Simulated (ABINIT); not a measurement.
# TiCo3 (Pm-3m) in ABINIT: further runs

Runs on TiCo3. Level: PBE. Tasks: single point.

Program: ABINIT 10.8.3 (patched build). These are calculated values, not measurements. Logs are shortened: lines on timing, memory, paths and dates and some standing lists are left out, and cuts for length are marked. The log counts tension as positive stress, the text compression.

## (1) Starting point

The structure is cubic, space group Pm-3m (No. 221). Conventional cell: a = 3.571 Å, b = 3.571 Å, c = 3.571 Å, α = 90.00°, β = 90.00°, γ = 90.00°. Co (site symmetry 4/mmm) has 8 Co at 2.53 Å and 4 Ti at 2.53 Å as nearest neighbours. Ti (site symmetry m-3m) has 12 Co at 2.53 Å as nearest neighbours.

## (2) Single point, PBE, collinear spin, ferromagnetic start

The input, run.abi:

```
# Pseudopotentials
pp_dirpath "./"
pseudos "Co_ONCV_PBE-1.2.upf, Ti_ONCV_PBE-1.2.upf"

# Structure
acell 3*1.0 Angstrom
rprim
     3.5710000000     0.0000000000     0.0000000000
     0.0000000000     3.5710000000     0.0000000000
     0.0000000000     0.0000000000     3.5710000000
ntypat 2
znucl 27 22
natom 4
typat 1 1 1 2
xred
     0.5000000000     0.5000000000     0.0000000000
     0.5000000000     0.0000000000     0.5000000000
     0.0000000000     0.5000000000     0.5000000000
     0.0000000000     0.0000000000     0.0000000000

# Plane-wave basis
ecut 30.0

# k points
kptopt 1
ngkpt 5 5 5
nshiftk 1
shiftk 0.0 0.0 0.0

# Exchange and correlation
ixc 11

# Bands and occupations
nband 40
occopt 3
tsmear 0.05 eV

# Spin
nsppol 2
spinat
     0.0000000000     0.0000000000     2.0000000000
     0.0000000000     0.0000000000     2.0000000000
     0.0000000000     0.0000000000     2.0000000000
     0.0000000000     0.0000000000     1.0000000000

# SCF cycle
nstep 100
tolvrs 1.0e-10

# Output
iomode 3
prtwf 0
prtden 0
prteig 0
prtebands 0
prtvol 2
```

Potentials or basis: SG15 NC PBE v1.2.

Command:

```
> abinit run.abi > log 2>&1
```

run.abo:

```text
.Version 10.8.3 of ABINIT
 Symmetries : space group Pm -3 m (#221); Bravais cP (primitive cubic)
================================================================================
 Values of the parameters that define the memory need of the present run
     intxc =       0    ionmov =       0      iscf =       7    lmnmax =       6
     lnmax =       6     mgfft =      36  mpssoang =       3    mqgrid =    3001
     natom =       4  nloc_mem =       1    nspden =       2   nspinor =       1
    nsppol =       2      nsym =      48    n1xccc =       0    ntypat =       2
    occopt =       3   xclevel =       2
       mpw =        2426          nfft =       46656          nkpt =          10
================================================================================
================================================================================

--------------------------------------------------------------------------------
------------- Echo of variables that govern the present computation ------------
--------------------------------------------------------------------------------
 -outvars: echo values of preprocessed input variables --------
            acell      1.8897261259E+00  1.8897261259E+00  1.8897261259E+00 Bohr
              amu      5.89332000E+01  4.78800000E+01
             ecut      3.00000000E+01 Hartree
              ixc          11
         kptrlatt        5    0    0      0    5    0      0    0    5
          kptrlen      3.37410600E+01
            natom           4
            nband          40
            ngfft          36      36      36
             nkpt          10
           nspden           2
           nsppol           2
            nstep         100
             nsym          48
           ntypat           2
           occopt           3
           prtden           0
        prtebands           0
           prteig           0
           prtvol           2
            prtwf           0
            rprim      3.5710000000E+00  0.0000000000E+00  0.0000000000E+00
                       0.0000000000E+00  3.5710000000E+00  0.0000000000E+00
                       0.0000000000E+00  0.0000000000E+00  3.5710000000E+00
          spgroup         221
           spinat      0.0000000000E+00  0.0000000000E+00  2.0000000000E+00
                       0.0000000000E+00  0.0000000000E+00  2.0000000000E+00
                       0.0000000000E+00  0.0000000000E+00  2.0000000000E+00
                       0.0000000000E+00  0.0000000000E+00  1.0000000000E+00
           tolvrs      1.00000000E-10
           tsmear      1.83746611E-03 Hartree
            typat      1  1  1  2
           xangst      1.7855000000E+00  1.7855000000E+00  0.0000000000E+00
                       1.7855000000E+00  0.0000000000E+00  1.7855000000E+00
                       0.0000000000E+00  1.7855000000E+00  1.7855000000E+00
                       0.0000000000E+00  0.0000000000E+00  0.0000000000E+00
            xcart      3.3741059978E+00  3.3741059978E+00  0.0000000000E+00
                       3.3741059978E+00  0.0000000000E+00  3.3741059978E+00
                       0.0000000000E+00  3.3741059978E+00  3.3741059978E+00
                       0.0000000000E+00  0.0000000000E+00  0.0000000000E+00
             xred      5.0000000000E-01  5.0000000000E-01  0.0000000000E+00
                       5.0000000000E-01  0.0000000000E+00  5.0000000000E-01
                       0.0000000000E+00  5.0000000000E-01  5.0000000000E-01
                       0.0000000000E+00  0.0000000000E+00  0.0000000000E+00
            znucl       27.00000   22.00000

================================================================================

 chkinp: Checking input parameters for consistency.

================================================================================
== DATASET  1 ==================================================================

--- !DatasetInfo
iteration_state: {dtset: 1, }
dimensions: {natom: 4, nkpt: 10, mband: 40, nsppol: 2, nspinor: 1, nspden: 2, mpw: 2426, }
cutoff_energies: {ecut:  30.0, pawecutdg:  -1.0, }
electrons: {nelect:   6.30000000E+01, charge:   0.00000000E+00, occopt:   3.00000000E+00, tsmear:   1.83746611E-03, }
meta: {optdriver: 0, ionmov: 0, optcell: 0, iscf: 7, paral_kgb: 0, }
...

 Exchange-correlation functional for the present dataset will be:
  GGA: Perdew-Burke-Ernzerhof functional - ixc=11
  J.P.Perdew, K.Burke, M.Ernzerhof, PRL 77, 3865 (1996)

 Real(R)+Recip(G) space primitive vectors, cartesian coordinates (Bohr,Bohr^-1):
 R(1)=  6.7482120  0.0000000  0.0000000  G(1)=  0.1481874  0.0000000  0.0000000
 R(2)=  0.0000000  6.7482120  0.0000000  G(2)=  0.0000000  0.1481874  0.0000000
 R(3)=  0.0000000  0.0000000  6.7482120  G(3)=  0.0000000  0.0000000  0.1481874
 Unit cell volume ucvol=  3.0730254E+02 bohr^3
 Angles (23,13,12)=  9.00000000E+01  9.00000000E+01  9.00000000E+01 degrees

[... 266 lines left out ...]
   0.00000    0.00000    0.00000    0.00000    0.00000    0.00000    0.00000    0.00000
 kpt#   2, nband= 40, wtk=  0.04800, kpt=  0.2000  0.0000  0.0000 (reduced coord)
  -3.21667   -3.21529   -3.21515   -1.87503   -1.87503   -1.87483   -1.86850   -1.86850
  -1.86841   -1.86816   -1.86764   -1.86764   -1.78452   -0.91268   -0.91186   -0.91186
   0.00523    0.11808    0.12358    0.12919    0.14742    0.14923    0.14923    0.21326
   0.22498    0.22498    0.24534    0.25347    0.25866    0.25866    0.26364    0.28327
[... 88 lines left out ...]
   1.00000    1.00000    1.00000    1.00000    1.00000    1.00000    1.00000    1.00000
   1.00000    1.00000    1.00000    1.00000    1.00000    1.00000    1.00000    1.00000
   0.99998    0.00000    0.00000    0.00000    0.00000    0.00000    0.00000    0.00000
 kpt#  10, nband= 40, wtk=  0.06400, kpt=  0.4000  0.4000  0.4000 (reduced coord)
  -3.21580   -3.21564   -3.21564   -1.87864   -1.87183   -1.87170   -1.87170   -1.87075
  -1.87075   -1.86630   -1.86630   -1.86624   -1.78431   -0.91339   -0.91323   -0.91323
   0.11183    0.12258    0.12258    0.14588    0.19562    0.19562    0.20312    0.20503
   0.21678    0.21678    0.23351    0.23351    0.24001    0.24670    0.24670    0.27462
   0.28896    0.32418    0.32418    0.35056    0.35056    0.39303    0.41745    0.41745
      occupation numbers for kpt#  10
   1.00000    1.00000    1.00000    1.00000    1.00000    1.00000    1.00000    1.00000
   1.00000    1.00000    1.00000    1.00000    1.00000    1.00000    1.00000    1.00000
   1.00000    1.00000    1.00000    1.00000    1.00000    1.00000    1.00000    1.00000
   1.00000    1.00000    1.00000    1.00000    1.00000    1.00000    1.00000    0.99755
   0.14296    0.00000    0.00000    0.00000    0.00000    0.00000    0.00000    0.00000
 Eigenvalues (hartree) for nkpt=  10  k points, SPIN DOWN:
 kpt#   1, nband= 40, wtk=  0.00800, kpt=  0.0000  0.0000  0.0000 (reduced coord)
  -3.18439   -3.18270   -3.18270   -1.83235   -1.83235   -1.83235   -1.82853   -1.82853
  -1.82853   -1.82496   -1.82496   -1.82496   -1.79868   -0.92832   -0.92832   -0.92832
  -0.01882    0.12836    0.12836    0.15130    0.16376    0.16376    0.16376    0.24954
   0.24954    0.24954    0.30028    0.30028    0.32315    0.32872    0.32872    0.32872
   0.38157    0.38157    0.39853    0.39853    0.39853    0.40725    0.40725    0.40725
      occupation numbers for kpt#   1
   1.00000    1.00000    1.00000    1.00000    1.00000    1.00000    1.00000    1.00000
   1.00000    1.00000    1.00000    1.00000    1.00000    1.00000    1.00000    1.00000
   1.00000    1.00000    1.00000    1.00000    1.00000    1.00000    1.00000    1.00000
   1.00000    1.00000    0.00035    0.00035    0.00000    0.00000    0.00000    0.00000
   0.00000    0.00000    0.00000    0.00000    0.00000    0.00000    0.00000    0.00000
 kpt#   2, nband= 40, wtk=  0.04800, kpt=  0.2000  0.0000  0.0000 (reduced coord)
  -3.18424   -3.18284   -3.18270   -1.83200   -1.83197   -1.83197   -1.82865   -1.82865
  -1.82856   -1.82579   -1.82522   -1.82522   -1.79820   -0.92919   -0.92837   -0.92837
   0.00081    0.13385    0.14044    0.15885    0.17117    0.17219    0.17219    0.24063
   0.25514    0.25514    0.29193    0.29337    0.29337    0.30159    0.31478    0.32874
[... 88 lines left out ...]
   1.00000    1.00000    1.00000    1.00000    1.00000    1.00000    1.00000    1.00000
   1.00000    1.00000    1.00000    1.00000    1.00000    0.99999    0.99616    0.99572
   0.00000    0.00000    0.00000    0.00000    0.00000    0.00000    0.00000    0.00000
 kpt#  10, nband= 40, wtk=  0.06400, kpt=  0.4000  0.4000  0.4000 (reduced coord)
  -3.18336   -3.18320   -3.18320   -1.83327   -1.83221   -1.83197   -1.83197   -1.82646
  -1.82646   -1.82632   -1.82489   -1.82489   -1.79808   -0.92989   -0.92973   -0.92973
   0.12173    0.13567    0.13567    0.16162    0.23586    0.23586    0.23758    0.24841
   0.25266    0.25344    0.25344    0.25857    0.25857    0.26914    0.26914    0.28215
   0.32251    0.34154    0.34154    0.36786    0.36786    0.40211    0.41121    0.41121
      occupation numbers for kpt#  10
   1.00000    1.00000    1.00000    1.00000    1.00000    1.00000    1.00000    1.00000
   1.00000    1.00000    1.00000    1.00000    1.00000    1.00000    1.00000    1.00000
   1.00000    1.00000    1.00000    1.00000    1.00000    1.00000    1.00000    1.00000
   1.00000    1.00000    1.00000    1.00000    1.00000    0.99988    0.99988    0.87150
   0.00000    0.00000    0.00000    0.00000    0.00000    0.00000    0.00000    0.00000
 Total charge density [el/Bohr^3]
)     Maximum=    2.7280E+00  at reduced coord.    0.5000    0.5000    0.9167
)Next maximum=    2.7280E+00  at reduced coord.    0.5000    0.9167    0.5000
)     Minimum=    2.6230E-02  at reduced coord.    0.5000    0.5000    0.5000
)Next minimum=    2.6440E-02  at reduced coord.    0.5000    0.5000    0.4722
   Integrated=    6.3000E+01
 Spin up density      [el/Bohr^3]
)     Maximum=    1.4310E+00  at reduced coord.    0.5000    0.5000    0.9167
)Next maximum=    1.4310E+00  at reduced coord.    0.5000    0.9167    0.5000
)     Minimum=    1.2316E-02  at reduced coord.    0.5000    0.5000    0.5000
)Next minimum=    1.2428E-02  at reduced coord.    0.5000    0.5000    0.4722
   Integrated=    3.2708E+01
 Spin down density    [el/Bohr^3]
)     Maximum=    1.3356E+00  at reduced coord.    0.0000    0.5556    0.5556
)Next maximum=    1.3356E+00  at reduced coord.    0.0000    0.4444    0.5556
)     Minimum=    1.3914E-02  at reduced coord.    0.5000    0.5000    0.5000
)Next minimum=    1.4012E-02  at reduced coord.    0.5000    0.5000    0.4722
   Integrated=    3.0292E+01
 Magnetization (spin up - spin down) [el/Bohr^3]
)     Maximum=    1.9506E-01  at reduced coord.    0.5000    0.5000    0.8889
)Next maximum=    1.9506E-01  at reduced coord.    0.5000    0.8889    0.5000
)     Minimum=   -3.4993E-02  at reduced coord.    0.0833    0.0833    0.0556
)Next minimum=   -3.4993E-02  at reduced coord.    0.9167    0.0833    0.0556
   Integrated=    2.4154E+00
 Relative magnetization (=zeta, between -1 and 1)
)     Maximum=    1.3432E-01  at reduced coord.    0.0000    0.5000    0.6944
)Next maximum=    1.3432E-01  at reduced coord.    0.5000    0.0000    0.6944
)     Minimum=   -1.1042E-01  at reduced coord.    0.1944    0.1944    0.1667
)Next minimum=   -1.1042E-01  at reduced coord.    0.8056    0.1944    0.1667

--- !EnergyTerms
iteration_state     : {dtset: 1, }
comment             : Components of total free energy in Hartree
kinetic             :  1.95688467321623E+02
hartree             :  1.10987374670416E+02
xc                  : -4.86096686902764E+01
Ewald energy        : -3.40209113543389E+02
psp_core            :  2.74755310938214E+01
local_psp           : -2.66616267652597E+02
non_local_psp       : -1.42965820575343E+02
internal            : -4.64249497375745E+02
'-kT*entropy'       : -1.32336968830660E-03
total_energy        : -4.64250820745433E+02
total_energy_eV     : -1.26329083983177E+04
band_energy         : -5.53159232623821E+01
...

 Cartesian components of stress tensor (hartree/bohr^3)
  sigma(1 1)= -2.12616854E-04  sigma(3 2)=  0.00000000E+00
  sigma(2 2)= -2.12616854E-04  sigma(3 1)=  0.00000000E+00
  sigma(3 3)= -2.12616854E-04  sigma(2 1)=  0.00000000E+00

-Cartesian components of stress tensor (GPa)         [Pressure=  6.2554E+00 GPa]
- sigma(1 1)= -6.25540380E+00  sigma(3 2)=  0.00000000E+00
- sigma(2 2)= -6.25540380E+00  sigma(3 1)=  0.00000000E+00
- sigma(3 3)= -6.25540380E+00  sigma(2 1)=  0.00000000E+00

== END DATASET(S) ==============================================================
================================================================================

 -outvars: echo values of variables after computation  --------
            acell      1.8897261259E+00  1.8897261259E+00  1.8897261259E+00 Bohr
           etotal     -4.6425082075E+02
            fcart     -0.0000000000E+00 -0.0000000000E+00 -0.0000000000E+00
                      -0.0000000000E+00 -0.0000000000E+00 -0.0000000000E+00
                      -0.0000000000E+00 -0.0000000000E+00 -0.0000000000E+00
                      -0.0000000000E+00 -0.0000000000E+00 -0.0000000000E+00
            rprim      3.5710000000E+00  0.0000000000E+00  0.0000000000E+00
                       0.0000000000E+00  3.5710000000E+00  0.0000000000E+00
                       0.0000000000E+00  0.0000000000E+00  3.5710000000E+00
           strten     -2.1261685354E-04 -2.1261685354E-04 -2.1261685354E-04
                       0.0000000000E+00  0.0000000000E+00  0.0000000000E+00
           xangst      1.7855000000E+00  1.7855000000E+00  0.0000000000E+00
                       1.7855000000E+00  0.0000000000E+00  1.7855000000E+00
                       0.0000000000E+00  1.7855000000E+00  1.7855000000E+00
                       0.0000000000E+00  0.0000000000E+00  0.0000000000E+00
             xred      5.0000000000E-01  5.0000000000E-01  0.0000000000E+00
                       5.0000000000E-01  0.0000000000E+00  5.0000000000E-01
                       0.0000000000E+00  5.0000000000E-01  5.0000000000E-01
                       0.0000000000E+00  0.0000000000E+00  0.0000000000E+00
 Calculation completed.
```

Wall time 2.7 min (1 thread of Arm Neoverse N1, shared host); peak memory 0.1 GiB.

What came out:

| Property | Result |
| --- | --- |
| Free energy | -12632.9084 eV |
| Pressure | 6.3 GPa |
| Band gap on the k mesh | none (metal or under the smearing width) |
| Net moment | 2.42 μB per cell |
| Site moments | Co +1.06; Ti -0.40 μB |
| Valence electrons inside the program's atomic spheres | Co 15.29; Ti 9.57 |

Levels at points of the mesh, in eV from the Fermi level:
Spin up:
| k point | band 29 | band 30 | band 31 | band 32 | band 33 | band 34 | band 35 | band 36 |
| --- | --- | --- | --- | --- | --- | --- | --- | --- |
| (0.00, 0.00, 0.00) | -0.41 | -0.07 | -0.07 | -0.07 | 2.23 | 2.23 | 3.20 | 3.20 |
Spin down:
```csv
k point,band 28,band 29,band 30,band 31,band 32,band 33
"(0.00, 0.00, 0.00)",0.40,1.02,1.17,1.17,1.17,2.61
```

Caveat: small starting moments can end in a higher magnetic state in this program.

## (3) Single point, PBE, collinear spin, ferromagnetic start

Changes to run.abi since step 2:

```diff
@@ -2,3 +2,3 @@
 pp_dirpath "./"
-pseudos "Co_ONCV_PBE-1.2.upf, Ti_ONCV_PBE-1.2.upf"
+pseudos "27_Co_17_1.6_2.2_pbe_n_v1.0.psp8, 22_Ti_12_2.0_2.8_pbe_n_v1.0.psp8"
```

Potentials or basis: SPMS NC PBE v1.0.

Command:

```
> abinit run.abi > log 2>&1
```

It took 2.8 min on 1 thread of Arm Neoverse N1, shared host; peak memory 0.1 GiB.

Results (log left out):

| Item | Value |
| --- | --- |
| Free energy | -13159.8236 eV |
| Pressure | 5.1 GPa |
| Band gap on the k mesh | none (metal or under the smearing width) |
| Net moment | 2.34 μB per cell |
| Site moments | Co +1.01; Ti -0.37 μB |
| Valence electrons inside the program's atomic spheres | Co 15.30; Ti 9.56 |

Levels at points of the mesh, in eV from the Fermi level:
Spin up:
```csv
k point,band 30,band 31,band 32,band 33,band 34,band 35
"(0.00, 0.00, 0.00)",0.00,0.00,0.00,2.26,2.26,3.21
```
Spin down:
```csv
k point,band 26,band 27,band 28,band 29,band 30,band 31,band 32,band 33,band 34,band 35
"(0.00, 0.00, 0.00)",-0.99,0.37,0.37,0.99,1.15,1.15,1.15,2.61,2.61,3.10
```

Caveat: small starting moments can end in a higher magnetic state in this program.
